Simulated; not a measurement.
Density of states of BaCoSO (Cmcm, a = 3.965 Å, b = 12.772 Å, c = 6.103 Å, α = 90.00°, β = 90.00°, γ = 90.00°), in states per eV and primitive cell, averaged over bins of 0.3 eV. All numbers below come from an electronic-structure code, DFT r2SCAN, scalar-relativistic, plane waves, PAW.

Cutoff 500 eV; k points 10×10×6 on the computed 8-atom cell (Γ-centred); Gaussian smearing, width 0.02 eV; collinear spin from starting moments 0 0 -2.57 -2.57 -0.11 -0.11 -0.23 -0.23 μB.

The cell is relaxed at this level. The states (both spins) are summed by tetrahedra on a 15×15×9 mesh at the self-consistent density. Energies are bin centres; the table starts no lower than −8 eV and ends at 6 eV, or lower where the solved bands end.

The gap is 0.27 eV at this level, with the zero inside it.

| E − E_F (eV) | total | Co 3d up | Co 3d down | O 2p up | S 3p up | O 2p down | S 3p down | Co 4s down | Co 4s up | Ba 6s up | Ba 6s down |
| --- | --- | --- | --- | --- | --- | --- | --- | --- | --- | --- | --- |
| -6.70 | 2.38 | 0.00 | 0.48 | 0.00 | 0.00 | 1.38 | 0.13 | 0.34 | 0.00 | 0.00 | 0.00 |
| -6.40 | 4.33 | 0.00 | 1.89 | 0.02 | 0.01 | 2.13 | 0.05 | 0.16 | 0.01 | 0.00 | 0.00 |
| -6.10 | 0.97 | 0.03 | 0.00 | 0.55 | 0.16 | 0.00 | 0.00 | 0.00 | 0.20 | 0.00 | 0.00 |
| -5.80 | 1.76 | 0.09 | 0.00 | 1.11 | 0.20 | 0.00 | 0.00 | 0.00 | 0.27 | 0.01 | 0.00 |
| -5.50 | 7.72 | 0.09 | 3.46 | 0.71 | 0.17 | 0.80 | 1.80 | 0.22 | 0.14 | 0.01 | 0.13 |
| -5.20 | 4.02 | 0.16 | 1.27 | 0.86 | 0.17 | 0.65 | 0.54 | 0.03 | 0.10 | 0.01 | 0.11 |
| -4.90 | 7.62 | 0.28 | 2.50 | 1.11 | 0.15 | 1.81 | 1.18 | 0.10 | 0.04 | 0.02 | 0.12 |
| -4.60 | 8.02 | 0.53 | 1.96 | 1.48 | 1.15 | 1.56 | 0.64 | 0.05 | 0.05 | 0.21 | 0.03 |
| -4.30 | 9.16 | 0.73 | 2.16 | 1.79 | 1.49 | 1.06 | 1.16 | 0.04 | 0.07 | 0.15 | 0.02 |
| -4.00 | 10.94 | 1.37 | 2.25 | 2.70 | 2.10 | 0.90 | 0.87 | 0.02 | 0.06 | 0.08 | 0.01 |
| -3.70 | 8.25 | 0.73 | 2.01 | 1.43 | 1.64 | 0.53 | 1.39 | 0.02 | 0.03 | 0.03 | 0.02 |
| -3.40 | 8.08 | 0.68 | 1.77 | 1.40 | 2.36 | 0.43 | 0.93 | 0.03 | 0.02 | 0.03 | 0.01 |
| -3.10 | 7.34 | 0.60 | 1.98 | 1.05 | 2.30 | 0.44 | 0.53 | 0.03 | 0.01 | 0.02 | 0.01 |
| -2.80 | 5.18 | 0.29 | 1.28 | 0.57 | 1.28 | 0.62 | 0.83 | 0.02 | 0.00 | 0.01 | 0.01 |
| -2.50 | 7.21 | 0.31 | 1.99 | 0.49 | 1.47 | 1.17 | 1.32 | 0.04 | 0.00 | 0.01 | 0.05 |
| -2.20 | 5.23 | 0.10 | 2.03 | 0.03 | 0.38 | 1.00 | 1.35 | 0.05 | 0.00 | 0.00 | 0.04 |
| -1.90 | 3.58 | 0.01 | 1.40 | 0.00 | 0.09 | 0.81 | 1.08 | 0.02 | 0.00 | 0.00 | 0.02 |
| -1.60 | 5.56 | 1.18 | 1.69 | 0.03 | 0.07 | 1.02 | 1.37 | 0.01 | 0.00 | 0.00 | 0.03 |
| -1.30 | 7.25 | 2.45 | 1.51 | 0.17 | 0.25 | 1.09 | 1.48 | 0.01 | 0.01 | 0.01 | 0.01 |
| -1.00 | 6.99 | 3.33 | 0.84 | 0.45 | 0.43 | 0.68 | 0.94 | 0.00 | 0.02 | 0.03 | 0.02 |
| -0.70 | 3.83 | 2.40 | 0.14 | 0.42 | 0.38 | 0.17 | 0.14 | 0.00 | 0.01 | 0.03 | 0.00 |
| -0.40 | 1.10 | 0.75 | 0.00 | 0.17 | 0.14 | 0.00 | 0.00 | 0.00 | 0.00 | 0.01 | 0.00 |
| -0.10 | 0.16 | 0.10 | 0.00 | 0.02 | 0.03 | 0.00 | 0.00 | 0.00 | 0.00 | 0.00 | 0.00 |
| 0.20 | 0.45 | 0.38 | 0.00 | 0.01 | 0.01 | 0.00 | 0.00 | 0.00 | 0.00 | 0.00 | 0.00 |
| 0.50 | 2.28 | 1.81 | 0.00 | 0.06 | 0.07 | 0.00 | 0.00 | 0.00 | 0.01 | 0.01 | 0.00 |
| 0.80 | 3.38 | 2.63 | 0.00 | 0.14 | 0.16 | 0.00 | 0.00 | 0.00 | 0.01 | 0.01 | 0.00 |
| 1.10 | 4.77 | 3.77 | 0.00 | 0.28 | 0.26 | 0.00 | 0.00 | 0.00 | 0.03 | 0.01 | 0.00 |
| 1.40 | 3.36 | 2.47 | 0.00 | 0.29 | 0.25 | 0.00 | 0.00 | 0.00 | 0.02 | 0.01 | 0.00 |
| 1.70 | 3.67 | 2.48 | 0.00 | 0.38 | 0.33 | 0.00 | 0.00 | 0.00 | 0.02 | 0.03 | 0.00 |
| 2.00 | 1.74 | 1.08 | 0.00 | 0.19 | 0.18 | 0.00 | 0.00 | 0.00 | 0.01 | 0.01 | 0.00 |
| 2.30 | 0.76 | 0.32 | 0.01 | 0.08 | 0.03 | 0.00 | 0.01 | 0.01 | 0.00 | 0.00 | 0.00 |
| 2.60 | 0.57 | 0.05 | 0.01 | 0.01 | 0.01 | 0.00 | 0.01 | 0.02 | 0.00 | 0.00 | 0.02 |
| 2.90 | 1.38 | 0.06 | 0.01 | 0.01 | 0.02 | 0.01 | 0.02 | 0.04 | 0.00 | 0.01 | 0.05 |
| 3.20 | 2.21 | 0.07 | 0.02 | 0.01 | 0.03 | 0.03 | 0.04 | 0.10 | 0.02 | 0.03 | 0.09 |
| 3.50 | 4.04 | 0.17 | 0.02 | 0.04 | 0.04 | 0.04 | 0.05 | 0.18 | 0.06 | 0.07 | 0.14 |
| 3.80 | 5.75 | 0.15 | 0.02 | 0.05 | 0.05 | 0.08 | 0.08 | 0.36 | 0.13 | 0.13 | 0.23 |
| 4.10 | 6.77 | 0.11 | 0.03 | 0.07 | 0.06 | 0.11 | 0.13 | 0.49 | 0.23 | 0.20 | 0.30 |
| 4.40 | 6.68 | 0.17 | 0.01 | 0.10 | 0.11 | 0.07 | 0.09 | 0.31 | 0.40 | 0.32 | 0.25 |
| 4.70 | 6.77 | 0.19 | 0.01 | 0.13 | 0.11 | 0.06 | 0.08 | 0.20 | 0.34 | 0.33 | 0.19 |
| 5.00 | 5.54 | 0.09 | 0.01 | 0.07 | 0.06 | 0.05 | 0.07 | 0.17 | 0.17 | 0.15 | 0.14 |
| 5.30 | 6.74 | 0.07 | 0.01 | 0.05 | 0.06 | 0.08 | 0.07 | 0.16 | 0.14 | 0.14 | 0.15 |
| 5.60 | 7.13 | 0.09 | 0.01 | 0.09 | 0.07 | 0.04 | 0.06 | 0.09 | 0.15 | 0.15 | 0.12 |

The columns after the total are the main Löwdin projections on the occupied valence shells of the potentials; 8 others are left out. The rest of the total lies in those, in shells that are empty in the free atom, which aren't projected, and between the atoms.

The state reached may not be the lowest one. Spin-orbit coupling is left out, which matters for the bands of heavy elements. The run saw a state lower than the one given here. Moments started parallel, and an antiferromagnetic order may lie lower.

Only this magnetic start was tried.

Whether BaCoSO exists in this form wasn't checked.

Cost: 1 run of about 13 core-minutes, on Oxide Virtual Turin-like Processor (Zen 5) (shared hosts).